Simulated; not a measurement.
# Bands of PaO

```yaml
crystal:
  lattice:
    - [0.00000, 2.46130, 2.46130]
    - [2.46130, 0.00000, 2.46130]
    - [2.46130, 2.46130, 0.00000]
  atoms:
    - { symbol: Pa, position: [0.50000, 0.50000, 0.50000] }
    - { symbol: O, position: [0.00000, 0.00000, 0.00000] }
```

Atom numbers follow the list: Pa1, O2.

The cell is COD entry 1537781, as deposited and not checked against the literature; nothing was relaxed.

Semilocal functionals without a Hubbard term describe localised f shells poorly; where the shell is localised, the real material differs.

Spin–orbit coupling is left out, though it moves levels of the heavy atoms by tenths of an eV or more.

Method: DFT, PBE, all-electron LAPW, scalar-relativistic.

Numerical set-up: a Γ-centred 11×11×11 k mesh, Fermi–Dirac smearing of 0.01 eV, basis error target 0.25 meV/atom, no spin polarisation.

Points in fractions of the reciprocal vectors of this cell: Γ (0, 0, 0), X (0.5, 0, 0.5), U (0.625, 0.25, 0.625), K (0.375, 0.375, 0.75), L (0.5, 0.5, 0.5), W (0.5, 0.25, 0.75). The path joins them by straight lines in the order Γ–X–U–K–Γ–L–W–X; legs that retrace an earlier one aren't tabulated. Energies are in eV from the Fermi level.

(1) Metal or insulator at this level of theory?

(2) Tabulate bands 23 to 30, counted from the lowest band of the run, along the path.

Results:

(1) No gap opens: metallic or semimetallic.

(2) 
```
k (1/Å)  point  band 23  band 24  band 25  band 26  band 27  band 28  band 29  band 30
   0.00      Γ    -6.35    -6.35    -6.35    -1.06    -0.91     0.04     0.04     0.04
   0.32           -7.28    -6.28    -6.28    -1.80     0.03     0.23     0.23     0.53
   0.64           -7.39    -6.05    -6.05    -2.80     0.45     0.48     0.48     0.72
   0.96           -5.76    -5.74    -5.74    -3.50     0.38     0.41     0.68     0.68
   1.28      X    -5.59    -5.59    -4.69    -3.75     0.27     0.54     0.77     0.77
   1.39           -5.68    -5.65    -4.71    -3.64     0.26     0.52     0.75     0.77
   1.50           -5.93    -5.83    -4.77    -3.32     0.23     0.45     0.70     0.79
   1.61           -6.29    -6.10    -4.87    -2.81     0.19     0.32     0.65     0.81
   1.73      U    -6.70    -6.43    -5.01    -2.19     0.12     0.13     0.61     0.85
   1.92           -7.32    -6.06    -5.20    -1.69    -0.35     0.32     0.57     0.92
   2.12           -7.62    -5.58    -5.58    -1.01    -1.00     0.45     0.49     1.10
   2.31           -7.32    -6.06    -5.20    -1.69    -0.35     0.32     0.57     0.92
   2.51      K    -6.70    -6.43    -5.01    -2.19     0.12     0.13     0.61     0.85
   2.85           -7.73    -7.31    -5.54    -0.84    -0.32    -0.05     0.58     1.04
   3.19           -7.90    -7.46    -6.02    -1.66    -0.15     0.23     0.91     1.23
   3.52           -7.09    -6.82    -6.28    -1.64    -0.07     0.08     0.51     0.76
   3.86      Γ    -6.35    -6.35    -6.35    -1.06    -0.91     0.04     0.04     0.04
   4.14           -6.80    -6.57    -6.57    -1.50     0.02     0.04     0.04     0.71
   4.42           -7.60    -7.05    -7.05    -1.57     0.04     0.04     1.03     1.36
   4.69           -8.24    -7.48    -7.48    -0.95     0.05     0.05     1.23     1.24
   4.97      L    -8.48    -7.64    -7.64    -0.30     0.05     0.05     0.87     1.21
   5.19           -8.14    -7.43    -7.28    -0.37    -0.19     0.08     0.62     1.18
   5.42           -7.79    -6.54    -6.43    -0.66    -0.65     0.24     0.47     1.15
   5.65           -7.62    -5.58    -5.58    -1.01    -1.00     0.45     0.49     1.10
   5.87      W    -7.56    -5.21    -5.21    -1.15    -1.15     0.56     0.56     1.04
   6.03           -7.28    -5.39    -5.02    -2.07    -0.39     0.50     0.64     0.90
   6.19           -6.60    -5.52    -4.85    -2.93     0.07     0.47     0.70     0.79
   6.35           -5.90    -5.58    -4.73    -3.53     0.24     0.50     0.75     0.76
   6.51      X    -5.59    -5.59    -4.69    -3.75     0.27     0.54     0.77     0.77
```

Cost: the run behind this (2 atoms in its input) needed 70 s of wall time on one thread (processor not recorded). The program was a development build.
